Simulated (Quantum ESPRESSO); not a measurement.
## TaRu in Quantum ESPRESSO: the effect of target pressure

The system is TaRu.

```
Ta Ru
1.0
     3.18700    0.00000    0.00000
     0.00000    3.18700    0.00000
     0.00000    0.00000    3.18700
Ta Ru
1 1
Direct
  0.50000 0.50000 0.50000
  0.00000 0.00000 0.00000
```

Alike in all runs:

| Quantity | Value |
| --- | --- |
| Program | Quantum ESPRESSO 7.5 |
| Task | relaxation of cell and atoms |
| Functional | PBEsol |
| Potentials or basis | GBRV 1.5 PBEsol |
| Cutoff | 871 eV |
| Density cutoff | 7007 eV |
| k mesh | 8 × 8 × 8 |
| Occupations | fermi-dirac, width 0.05 eV |
| Spin | no spin polarisation |

Each run relaxes the cell or the atoms first.

Q: One run gave: relaxed volume 14.52 Å³/atom. Which target pressure did it use?
A. 20 GPa
B. 0 GPa
C. 2 GPa
D. 30 GPa
E. 10 GPa

A: A.

| target pressure | relaxed volume (Å³/atom) |
| --- | --- |
| 0 GPa | 15.48 |
| 2 GPa | 15.37 |
| 5 GPa | 15.21 |
| 10 GPa | 14.96 |
| 20 GPa | 14.52 |
| 30 GPa | 14.14 |

Timing: 6 timed runs behind this (PBEsol cell relaxation; inputs of 2 atoms) needed 63 to 79 s of wall time each (median 70 s), on 2 MPI ranks of Arm Neoverse V2. Launch command: `OMP_NUM_THREADS=1 mpirun -n 2 pw.x -nk 2 -in pw.in > pw.out`. The hosts were shared with other jobs.
